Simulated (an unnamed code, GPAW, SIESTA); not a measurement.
## Li2Se: programs and potentials compared

```
Se Li
1.0
     0.00000    3.00250    3.00250
     3.00250    0.00000    3.00250
     3.00250    3.00250    0.00000
Se Li
1 2
Direct
  0.00000 0.00000 0.00000
  0.75000 0.75000 0.75000
  0.25000 0.25000 0.25000
```

Alike in all runs: task band structure; functional PBEsol; k mesh 8 × 8 × 8; occupations fermi-dirac, width 0.05 eV; no spin polarisation; no spin-orbit coupling. Pressure is positive in compression and, in plane waves, holds the error of the finite cutoff. Gaps are the smaller of the mesh's and the band path's.

```json
{"program and potentials": "SIESTA, files PseudoDojo sr-pbesol-0.4.1-standard, DZP (energy shift 0.003 Ry; two zetas on semicore shells)", "plane-wave cutoff (eV)": "-", "notes": "atomic basis; 7.33 valence electrons an atom on average", "band gap (eV)": "2.99", "pressure (GPa)": "-0.48"}
{"program and potentials": "unnamed code, all-electron LAPW, scalar-relativistic", "plane-wave cutoff (eV)": "-", "notes": "-", "band gap (eV)": "2.84", "pressure (GPa)": "-1.00"}
{"program and potentials": "GPAW, PAW data sets generated for this functional", "plane-wave cutoff (eV)": "800", "notes": "2.67 valence electrons an atom on average", "band gap (eV)": "2.84", "pressure (GPa)": "-0.86"}
```

The band gap spans 2.84 (GPAW, PAW data sets generated for this functional) to 2.99 eV (SIESTA, files PseudoDojo sr-pbesol-0.4.1-standard, DZP (energy shift 0.003 Ry; two zetas on semicore shells)), with all-electron results at 2.84. The pressure spans -1.00 (unnamed code, all-electron LAPW, scalar-relativistic) to -0.48 GPa (SIESTA, files PseudoDojo sr-pbesol-0.4.1-standard, DZP (energy shift 0.003 Ry; two zetas on semicore shells)), with all-electron results at -1.00. Spin-orbit coupling, left out here, moves the band edges of heavy atoms. Rows in atomic bases carry the error of their basis and grid, which can be large.

Differences between rows come from potentials, basis sets and numerical settings, since the functional is the same but for its coding. Runs on potential files found faulty are left out.

Wall times with 3 atoms in the input: PBEsol band structure in the unnamed code, 2.8 s on 2 threads of Intel Xeon Platinum 8375C (Ice Lake). The times give a sense of scale. The hosts were shared, so the times are rough. The unnamed code was a development build.
